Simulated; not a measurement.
# SiGe: relaxation

Aim: relax SiGe.

Method: DFT r2SCAN, scalar-relativistic, plane waves, PAW.

### Step 1. The structure to begin with

The structure is cubic, space group F-43m (No. 216). The conventional cell has a = 5.543 Å, b = 5.543 Å, c = 5.543 Å, α = 90.00°, β = 90.00°, γ = 90.00°. Si (site symmetry -43m) has 4 Ge at 2.40 Å as nearest neighbours. Ge (site symmetry -43m) has 4 Si at 2.40 Å as nearest neighbours.

Structure file:

```cif
data_structure
_symmetry_space_group_name_H-M 'F-43m'
_symmetry_Int_Tables_number 216
_cell_length_a 5.5429
_cell_length_b 5.5429
_cell_length_c 5.5429
_cell_angle_alpha 90.000
_cell_angle_beta 90.000
_cell_angle_gamma 90.000
_cell_volume 170.30
loop_
_atom_site_label
_atom_site_type_symbol
_atom_site_symmetry_multiplicity
_atom_site_Wyckoff_symbol
_atom_site_fract_x
_atom_site_fract_y
_atom_site_fract_z
_atom_site_occupancy
Si1 Si 4 a 0.00000 0.00000 0.00000 1
Ge1 Ge 4 c 0.25000 0.25000 0.25000 1
```

The structure comes from the Materials Project (structure only). Such an entry need not be the stable form.

(A quick probe on a coarse mesh, which set the mesh and smearing, is not shown.)

### Step 3. The relaxation

File input.yaml:

```yaml
crystal:
  lattice:
    - [0.0, 2.77146216, 2.77146216]
    - [2.77146216, 0.0, 2.77146216]
    - [2.77146216, 2.77146216, 0.0]
  atoms:
    - { symbol: Si, position: [0.0, 0.0, 0.0] }
    - { symbol: Ge, position: [0.75, 0.75, 0.75] }
basis:
  ecutwfc: 500
kpoints:
  mp_grid: { grid: [8, 8, 8] }
hamiltonian:
  xc: r2scan
scf:
  occupations: { method: gaussian, width: 0.02 }
output:
  forces: true
  stress: true
  eigenvalues: true
relax:
  adjacent_minimum: "off"
  f_tol: 0.005
  max_steps: 80
  cell: { stress_tol: 0.05 }
```

Command:

```
$ dft run input.yaml --threads 4 --pin off --max-ram 12288MiB --backend cpu --events-out ev --progress --plain --runs-dir out
```

What does the calculation give? Wanted: relaxed cell; volume; formation energy; gap on the mesh.

The runs gave:

```
                                                               quantity                                                                      value
                                            relaxed cell (conventional)  a = 5.545 Å, b = 5.545 Å, c = 5.545 Å, α = 90.00°, β = 90.00°, γ = 90.00°
                                                   space group (0.01 Å)                                                            F-43m (No. 216)
                                                                 volume                                                              21.31 Å³/atom
formation energy (elements from runs with the same settings, not shown)                                                              +0.01 eV/atom
                                                        gap on the mesh                                                                    0.81 eV
```

In words: The volume hardly moved (+0.1 %).

Wall time of the runs with 2 atoms in the input: r2SCAN single point, 0.78 s; r2SCAN cell relaxation, 3 s. They ran on 4 threads of Arm Neoverse V2. This isn't a like-for-like benchmark. The hosts were shared with other jobs. The program was a development build.
